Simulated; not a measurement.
The system is Cr.

```xyz
2
Lattice="2.7140 0.0000 0.0000 -1.3570 2.3504 0.0000 0.0000 0.0000 4.4100" Properties=species:S:1:pos:R:3 pbc="T T T"
Cr    1.3570    0.7835    3.3075
Cr    0.0000    1.5669    1.1025
```

This isn't the form of Cr at room conditions, which is bcc.

Base run:

| Quantity | Value |
| --- | --- |
| Program | unnamed code |
| Functional | PBE |
| Potentials or basis | all-electron LAPW, scalar-relativistic |
| Cutoff | 255 eV (chosen from the basis error) |
| Basis error allowed | 0.001 eV/atom |
| k mesh | 11 × 11 × 6 |
| Occupations | fermi-dirac, width 0.05 eV |
| Spin | collinear spin, ferromagnetic start |
| Starting moments | [3.0, 3.0] μB |

Its results: band gap on the k mesh none (metal or under the smearing width); pressure -25.5 GPa; net moment 1.73 μB per cell; site moments Cr +0.83 μB.

Problem. The run is repeated on the same cell with these changes: functional from PBE to LDA; occupations from fermi-dirac, width 0.05 eV to gaussian, width 0.02 eV. What comes out?

Solution. Band gap on the k mesh none (metal or under the smearing width); pressure -37.6 GPa; net moment 1.54 μB per cell; site moments Cr +0.74 μB.

Caveats: so large a pressure means that the cell lies far from this level's equilibrium, or that cutoff or potentials fall short (some runs); the pressure on the cell as given is tens of GPa (some runs).

Wall-clock times with 2 atoms in the input: LDA single point, 20 s on 2 threads of Intel Xeon at 2.7 GHz; PBE single point, 33 s on 2 threads of Arm Neoverse V2. Launch command: `dft run input.yaml --threads 2 --pin off --max-ram 6144MiB --backend cpu --events-out ev --progress --plain --runs-dir out`. Each time covers all that its run computed. The hosts were shared with other jobs. The program was a development build.
